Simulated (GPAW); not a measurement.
# TaSeS (P3m1) in GPAW: notebook

Runs on TaSeS. Level: PBEsol+U. Tasks: band structure.

Everything below comes from runs of GPAW 26.7.0. Logs are shortened: lines on timing, memory, paths and dates and some standing lists are left out, and cuts for length are marked. The log counts tension as positive stress, the text compression.

### 1 The structure

It takes space group P3m1 (No. 156, trigonal). Conventional cell: a = 3.433 Å, b = 3.433 Å, c = 6.400 Å, α = 90.00°, β = 90.00°, γ = 120.00°. Ta (site symmetry 3m) has 3 S at 2.49 Å and 3 Se at 2.62 Å as nearest neighbours. Se (site symmetry 3m) is surrounded by 3 Ta at 2.62 Å. Around S (site symmetry 3m) lie 3 Ta at 2.49 Å.

The cell comes from a database or a generator and needn't be the stable form of this composition.

### 2 Band structure, PBEsol+U

File run.py:

```python
from ase import Atoms
from ase.dft.bandgap import bandgap
from ase.io import write
from ase.units import GPa
from gpaw import GPAW, PW, setup_paths

setup_paths.insert(0, '.')

atoms = Atoms(['Ta', 'Se', 'S'],
              cell=[[3.4333277683, 0.0, 0.0],
                    [-1.7166638842, 2.9733490669, 0.0],
                    [0.0, 0.0, 6.39995]],
              scaled_positions=[[0.0, 0.0, 0.010597],
                                [0.6666666667, 0.3333333333, 0.743908],
                                [0.3333333333, 0.6666666667, 0.245495]],
              pbc=True)

calc = GPAW(mode=PW(600),
            xc='PBEsol',
            kpts={'size': (9, 9, 4), 'gamma': True},
            occupations={'name': 'fermi-dirac', 'width': 0.05},
            setups={'Ta': ':d,2.0'},
            nbands=25,
            convergence={'density': 1e-05, 'energy': 1e-05},
            maxiter=150,
            txt='gpaw.txt')
atoms.calc = calc
energy = atoms.get_potential_energy()
forces = atoms.get_forces()
stress = atoms.get_stress()
calc.write('gs.gpw')
write('result.traj', atoms)
print(f'Energy: {energy:.6f} eV')
print('Forces (eV/A):')
print(forces.round(4))
print('Stress (GPa):', (stress / GPa).round(3))
print('Fermi level:', round(calc.get_fermi_level(), 4), 'eV')
print(f'Gap: {bandgap(calc)[0]:.4f} eV, direct: {bandgap(calc, direct=True)[0]:.4f} eV')

path = atoms.cell.bandpath('GMKGALHA,LM,KH', npoints=100, eps=1e-4)
bs_calc = calc.fixed_density(kpts=path, symmetry='off', nbands=40,
                             convergence={'bands': 'CBM+6.0', 'eigenstates': 1e-6}, txt='bands.txt')
bs = bs_calc.band_structure()
bs.write('bs.json')
print(f'Gap on the path: {bandgap(bs_calc)[0]:.4f} eV')
```

Potentials or basis: PAW data sets generated in the run's folder for this functional, pw.

Launch:

```console
$ gpaw-setup -f PBEsol S Se Ta
$ OMP_NUM_THREADS=1 python run.py
```

gpaw.txt:

```text
__  _  _
 | _ |_)|_||  |
 |__||  | ||/\| - 26.7.0

Input parameters:
  mode=PW(ecut=600.0),
  convergence={'density': 1e-05, 'energy': 1e-05},
  kpts=MonkhorstPack(size=(9, 9, 4), gamma=True),
  maxiter=150,
  nbands=25,
  occupations=Occupations(name='fermi-dirac', width=0.05),
  setups={'Ta': ':d,2.0'},
  xc=XC(name='PBEsol')

Diagonalizing LCAO Hamiltonian
Converting LCAO to pw mode

            Se

         S

       Ta

Atoms  # Å, Bohr magnetons
|   | symbol |         x |        y |        z |    initial magnetic moments |
|---|--------|-----------|----------|----------|-----------------------------|
| 0 |     Ta |  0.000000 | 0.000000 | 0.067820 | ( 0.0000,  0.0000,  0.0000) |
| 1 |     Se |  1.716664 | 0.991116 | 4.760974 | ( 0.0000,  0.0000,  0.0000) |
| 2 |      S | -0.000000 | 1.982233 | 1.571156 | ( 0.0000,  0.0000,  0.0000) |

Unit cell  # Å
| periodic |         x |        y |        z |  lengths |     angles |
|----------|-----------|----------|----------|----------|------------|
|      yes |  3.433328 | 0.000000 | 0.000000 | 3.433328 |  90.000000 |
|      yes | -1.716664 | 2.973349 | 0.000000 | 3.433328 |  90.000000 |
|      yes |  0.000000 | 0.000000 | 6.399950 | 6.399950 | 120.000000 |

Number of symmetries: 6
Symmetry operations  # r_c * U_cc + t_c -> r_c
|   | kind |            matrix            |
|---|------|------------------------------|
| 0 |  σ   |  1, 1, 0,  0,-1, 0,  0, 0, 1 |
| 1 |  E   |  1, 0, 0,  0, 1, 0,  0, 0, 1 |
| 2 |  C3  |  0, 1, 0, -1,-1, 0,  0, 0, 1 |
| 3 |  σ   |  0,-1, 0, -1, 0, 0,  0, 0, 1 |
| 4 |  σ   | -1, 0, 0,  1, 1, 0,  0, 0, 1 |
| 5 |  C3  | -1,-1, 0,  1, 0, 0,  0, 0, 1 |

BZ-sampling:
  Number of BZ points: 324
  Number of IBZ points: 43

  Monkhorst-Pack size: [9, 9, 4]
  Monkhorst-Pack shift: [0.0, 0.0, 0.125]

K-points  # in reciprocal-cell coordinates
|     |                                coordinates |     weight |
|-----|--------------------------------------------|------------|
|   0 | (  0.00000000,   0.00000000,   0.00000000) | 0.00308642 |
|   1 | (  0.00000000,   0.00000000,   0.25000000) | 0.00617284 |
|   2 | (  0.00000000,   0.00000000,   0.50000000) | 0.00308642 |
|   3 | (  0.11111111,   0.00000000,  -0.25000000) | 0.01851852 |
|   4 | (  0.11111111,   0.00000000,   0.00000000) | 0.01851852 |
|   5 | (  0.11111111,   0.00000000,   0.25000000) | 0.01851852 |
|   6 | (  0.11111111,   0.00000000,   0.50000000) | 0.01851852 |
|   7 | (  0.22222222,  -0.11111111,   0.00000000) | 0.01851852 |
|   8 | (  0.22222222,  -0.11111111,   0.25000000) | 0.03703704 |
|   9 | (  0.22222222,  -0.11111111,   0.50000000) | 0.01851852 |
| ... |                                            |            |
|  42 | (  0.44444444,   0.44444444,   0.50000000) | 0.01851852 |

Plane wave coefficients: 2194
Cutoff: 600.0 eV

Spin-components: 1 (collinear spins)
Bands:           25
Projectors:      16
Spin-degeneracy: 2
Datatype:        complex128

Parallelization:
  kpt:    1
  domain: 1
  band:   1

Density:
  Valence electrons: 25.0
  Components: 1
  Grid points: [20 20 40]
  Charge: 0.0  # |e|

Potential:
  Grid points: [20 20 40]

species:
  Ta:
    name:    Tantalum
    Z:       73.0
    valence: 13
    core:    60
    charge:  0.0  # [|e|]
    Hubbard: {U: 2.0,  # eV
              l: 2,
              scale: True}
    compensation charges:
      type: gauss
      rc: 0.42  # [Å]
      lmax: 2
    cutoffs:
      filter: 2.36  # [Å]
      core: 3.45  # [Å]
    projectors
    | kind |    occ | energy [eV] | rcut [Å] |
    |------|--------|-------------|----------|
    |   5s |  2.000 |     -72.818 |    1.365 |
    |   6s |  2.000 |      -5.457 |    1.365 |
    |   5p |  6.000 |     -39.444 |    1.349 |
    |   6p |  0.000 |      -1.369 |    1.349 |
    |   5d |  3.000 |      -3.632 |    1.307 |
    |    d |        |      23.579 |    1.307 |

    Using partial waves for Ta as LCAO basis

  Se:
    name:    Selenium
    Z:       34.0
    valence: 6
    core:    28
    charge:  0.0  # [|e|]
    compensation charges:
      type: gauss
      rc: 0.27  # [Å]
      lmax: 2
    cutoffs:
      filter: 1.77  # [Å]
      core: 2.67  # [Å]
    projectors
    | kind |    occ | energy [eV] | rcut [Å] |
    |------|--------|-------------|----------|
    |   4s |  2.000 |     -17.281 |    0.847 |
    |   4p |  4.000 |      -6.511 |    1.005 |
    |    s |        |       9.930 |    0.847 |
    |    p |        |      20.700 |    1.005 |
    |    d |        |       0.000 |    0.847 |

    Using partial waves for Se as LCAO basis

  S:
    name:    Sulfur
    Z:       16.0
    valence: 6
    core:    10
    charge:  0.0  # [|e|]
    compensation charges:
      type: gauss
      rc: 0.24  # [Å]
      lmax: 2
    cutoffs:
      filter: 1.77  # [Å]
      core: 1.66  # [Å]
    projectors
    | kind |    occ | energy [eV] | rcut [Å] |
    |------|--------|-------------|----------|
    |   3s |  2.000 |     -17.192 |    0.974 |
    |   3p |  4.000 |      -6.978 |    0.979 |
    |    s |        |      10.020 |    0.974 |
    |    p |        |      20.234 |    0.979 |
    |    d |        |       0.000 |    0.900 |

    Using partial waves for S as LCAO basis

Reference energy: -500944.671244  # eV

eigensolver:
  PPCG
  Converge bands: occupied
  niter=2

density mixing:
  MSR1-Mixer
  Pratt-step length: 0.05
  Maximum mixing coefficient: 0.75
  Old densities: 10
  SVD Regularization: 0.005
  Good broyden scale: 1.0
  Trust region scale: 1.0
  Backstep threshold: 4.0
  History deletion threshold: 6.0
  Fourier metric: weight=20.0, sigma=0.015

occupation numbers:
  Fermi-Dirac:
    width: 0.0500  # eV

poisson solver:
  ecut: 4800.0  # eV

xc functional:
  name: PBEsol with 2 nearest neighbor stencil

convergence criteria:
- Maximum integral of absolute [dens]ity change: 1e-05 electrons / valence electron
- Maximum [total energy] change in last 3 cyles: 1e-05 eV / valence electron
- Maximum integral of absolute [eigenst]ate change: 4e-08 eV^2 / valence electron
maximum number of iterations: 150

SCF iterations
|iter     | |      energy | eigst |  dens |
|---------|-|-------------|-------|-------|
|iter:   1| |  -20.065259 | +0.11 |       |
|iter:   2| |  -19.917614 | -1.96 | -1.11 |
|iter:   3| |  -19.479303 | -1.67 | -1.16 |
|iter:   4| |  -19.471205 | -2.69 | -1.60 |
|iter:   5| |  -19.470254 | -3.51 | -1.89 |
|iter:   6| |  -19.468872 | -3.85 | -2.13 |
|iter:   7| |  -19.468800 | -5.05 | -2.98 |
|iter:   8| |  -19.468815c| -5.89 | -3.23 |
|iter:   9| |  -19.468823c| -7.04 | -3.89 |
|iter:  10| |  -19.468825c| -8.06c| -4.41 |
|iter:  11| |  -19.468825c| -8.32c| -4.96 |
|iter:  12| |  -19.468825c| -9.12c| -5.58c|

Converged in 12 steps
Energy contributions relative to reference atoms: (reference = -500944.671244)

Energy contributions:
  Kinetic:          11.964483
  Coulomb:         -15.011905
  Zero:             -0.114876
  External:          0.000000
  Xc:              -16.299522
  Entropy:          -0.014010
  Spinorbit:         0.000000
  ----------------------------
  Free energy:     -19.475830
  Extrapolated:    -19.468825

dipole moment: (-5.661311, -11.009930, -21.431205)  # |e|*Ang

Fermi level: 7.255
Eigenvalues  # (at kpt = [0.000, 0.000, 0.000])
| band index |      eig [eV] | occ [0-2] |
|------------|---------------|-----------|
|          0 |       -61.942 |     2.000 |
|        ... |               |           |
|          4 |        -7.544 |     2.000 |
|          5 |        -6.029 |     2.000 |
|          6 |         0.607 |     2.000 |
|          7 |         3.706 |     2.000 |
|          8 |         3.706 |     2.000 |
|          9 |         5.633 |     2.000 |
[... 8 lines left out ...]
|         18 |        12.394 |     0.000 |
|         19 |        16.199 |     0.000 |
|        ... |               |           |
|         24 |        20.429 |     0.000 |

No gap
No difference between direct/indirect transitions

Forces  # eV/Ang
|        x |        y |        z |
|----------|----------|----------|
|  0.00000 | -0.00000 | -0.07228 |  # Ta   0
|  0.00000 |  0.00000 |  0.30884 |  # Se   1
| -0.00000 | -0.00000 | -0.23663 |  # S    2

Stress tensor  # eV/Ang^3
|        x |         y |         z |
|----------|-----------|-----------|
| 0.016186 |  0.000000 |  0.000000 |
| 0.000000 |  0.016186 | -0.000000 |
| 0.000000 | -0.000000 |  0.018174 |

# Writing to gs.gpw (mode='')
```

Run time: 1.9 min. Hardware: 1 thread of Arm Neoverse V1, shared host; peak memory 0.43 GiB.

Results:

```yaml
Free_energy: -19.4758 eV
Pressure: -2.7 GPa
Largest_force: 0.309 eV/Å
Band_gap_along_the_path: none (metal or under the smearing width)
```

Forces in eV/Å, atoms in the order of the input:
```
Ta   0.000  0.000 -0.072
Se   0.000  0.000  0.309
S    0.000  0.000 -0.237
```

Levels at the corners of the path, in eV from the Fermi level:
| point | band 10 | band 11 | band 12 | band 13 | band 14 | band 15 |
| --- | --- | --- | --- | --- | --- | --- |
| Γ | -1.62 | -0.33 | -0.33 | 0.05 | 0.22 | 0.22 |
| M | -3.63 | -3.29 | -1.82 | -0.90 | 2.47 | 2.93 |
| K | -3.74 | -3.49 | -3.31 | 1.42 | 1.78 | 1.87 |
| Γ | -1.62 | -0.33 | -0.33 | 0.05 | 0.22 | 0.22 |
| A | -3.52 | -0.43 | -0.43 | 0.21 | 0.21 | 0.84 |
| L | -3.72 | -2.39 | -1.63 | -1.20 | 2.47 | 2.91 |
| H | -3.73 | -3.46 | -3.40 | 1.24 | 1.28 | 1.45 |
| A | -3.52 | -0.43 | -0.43 | 0.21 | 0.21 | 0.84 |
| L | -3.72 | -2.39 | -1.63 | -1.20 | 2.47 | 2.91 |
| M | -3.63 | -3.29 | -1.82 | -0.90 | 2.47 | 2.93 |
| K | -3.74 | -3.49 | -3.31 | 1.42 | 1.78 | 1.87 |
| H | -3.73 | -3.46 | -3.40 | 1.24 | 1.28 | 1.45 |

Caveat: spin-orbit coupling is left out, which moves the levels of the heavy elements; this functional lacks dispersion, which binds the layers, so the pressure and a relaxed spacing across them are unreliable; U without spin polarisation on a metal has little footing.

### 3 Band structure, PBEsol+U

run.py, as its differences from that of step 2:

```diff
@@ -21,3 +21,3 @@
             occupations={'name': 'fermi-dirac', 'width': 0.05},
-            setups={'Ta': ':d,2.0'},
+            setups={'Ta': ':d,3.0'},
             nbands=25,
```

Potentials or basis: PAW data sets generated in the run's folder for this functional, pw.

Launch:

```console
$ gpaw-setup -f PBEsol S Se Ta
$ OMP_NUM_THREADS=1 python run.py
```

Wall time 1.8 min (1 thread of Arm Neoverse V1, shared host); peak memory 0.43 GiB.

The run converged. Its results:

| Property | Result |
| --- | --- |
| Free energy | -18.4274 eV |
| Pressure | -1.9 GPa |
| Largest force | 0.262 eV/Å |
| Band gap along the path | none (metal or under the smearing width) |

Forces on the atoms (eV/Å):
```
Ta   0.000  0.000 -0.098
Se   0.000  0.000  0.262
S    0.000  0.000 -0.165
```

Stress tensor (GPa, compression positive):
```
-1.64  0.00  0.00
 0.00 -1.64  0.00
 0.00  0.00 -2.35
```

Levels at the corners of the path, in eV from the Fermi level:
| point | band 8 | band 9 | band 10 | band 11 | band 12 | band 13 | band 14 | band 15 | band 16 | band 17 |
| --- | --- | --- | --- | --- | --- | --- | --- | --- | --- | --- |
| Γ | -3.61 | -3.61 | -1.71 | -0.41 | -0.41 | 0.07 | 0.23 | 0.23 | 3.66 | 3.66 |
| M | -4.79 | -4.27 | -3.72 | -3.38 | -1.91 | -0.92 | 2.56 | 3.01 | 3.56 | 4.41 |
| K | -5.35 | -5.05 | -3.82 | -3.57 | -3.40 | 1.45 | 1.81 | 1.88 | 3.56 | 3.61 |
| Γ | -3.61 | -3.61 | -1.71 | -0.41 | -0.41 | 0.07 | 0.23 | 0.23 | 3.66 | 3.66 |
| A | -3.61 | -3.59 | -3.59 | -0.51 | -0.51 | 0.22 | 0.22 | 0.87 | 3.92 | 3.92 |
| L | -5.22 | -4.24 | -3.80 | -2.49 | -1.72 | -1.21 | 2.55 | 2.98 | 3.82 | 3.94 |
| H | -5.36 | -5.17 | -3.82 | -3.54 | -3.48 | 1.24 | 1.29 | 1.48 | 4.37 | 4.60 |
| A | -3.61 | -3.59 | -3.59 | -0.51 | -0.51 | 0.22 | 0.22 | 0.87 | 3.92 | 3.92 |
| L | -5.22 | -4.24 | -3.80 | -2.49 | -1.72 | -1.21 | 2.55 | 2.98 | 3.82 | 3.94 |
| M | -4.79 | -4.27 | -3.72 | -3.38 | -1.91 | -0.92 | 2.56 | 3.01 | 3.56 | 4.41 |
| K | -5.35 | -5.05 | -3.82 | -3.57 | -3.40 | 1.45 | 1.81 | 1.88 | 3.56 | 3.61 |
| H | -5.36 | -5.17 | -3.82 | -3.54 | -3.48 | 1.24 | 1.29 | 1.48 | 4.37 | 4.60 |

Caveat: spin-orbit coupling is left out, which moves the levels of the heavy elements; this functional lacks dispersion, which binds the layers, so the pressure and a relaxed spacing across them are unreliable; U without spin polarisation on a metal has little footing.
